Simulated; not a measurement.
TiSb2 under pressure: fit and missing row

TiSb2, I4/mcm, a = 6.696 Å, c = 5.805 Å. The structure is a COD entry; whether it is the stable form wasn't checked. The program: r2SCAN, PAW, 500 eV, Γ-centred 8×8×8 mesh on 6 atoms, Gaussian smearing 0.10 eV; no spin polarisation. Cell and atoms are relaxed at each pressure, and no other structure is tried, so the rows at high pressure may lie past a change of phase.

| V (Å³/atom) | P (GPa) |
| --- | --- |
| ? | 90.03 |
| 16.306 | 50.01 |
| 18.121 | 24.96 |
| 19.574 | 11.98 |
| 20.846 | 4.01 |
| 21.460 | 0.99 |
| 21.686 | -0.01 |
| 21.924 | -1.00 |

Q: Take V0 = 21.686 Å³/atom, count pressures from its P0 = -0.01 GPa, fit the third-order Birch–Murnaghan form to the other rows, and predict the missing volume.

A: With the Eulerian strain f = ½[(V0/V)^(2/3) − 1] and y = (P − P0)/[3f(1 + 2f)^(5/2)], the form is the line y = B0 + 1.5 B0 (B0′ − 4) f. Rows (f, y): 0.10468, 99.0; 0.06360, 97.0; 0.03535, 95.3; 0.01334, 94.1; 0.00350, 93.6; -0.00363, 92.6. Means f = 0.03614, y = 95.267; Σ(Δf)² = 0.008619, ΣΔfΔy = 0.4905; the slope is their ratio. y = 93.21 + 56.91 f GPa, so B0 = 93.2 GPa and B0′ = 4 + 2 × (56.91)/(3 × 93.21) = 4.41. P = 90.03 GPa is met at f = 0.15185 (y = 101.85), so V = V0 (1 + 2f)^(−3/2) = 14.569 Å³/atom. The run gave 14.541 Å³/atom, so the fit is 0.028 Å³/atom too high, 0.38 % of the span of the series, against an rms of 0.003 Å³/atom on the fitted rows. The row lies outside the fitted range. The points of y bend away from a line: a fourth-order term fitted to them gives P = 89.80 GPa at this row's volume (the line 90.85, the run 90.03).

The mesh isn't the same in all rows (8×8×8, 10×10×10).

Run times: 8 of the runs behind this (inputs of 6 atoms) took 90 s to 3.2 min of wall time each (median 1.7 min), on one thread of Intel Xeon 6975P-C (Granite Rapids). Among them: r2SCAN cell relaxation, 1.7 min. Launch command: `dft run input.yaml --threads 1 --pin off --max-ram 2560MiB --backend cpu --events-out ev --progress --plain --runs-dir out`. The hosts were shared, so the times are rough. The program was a development build.
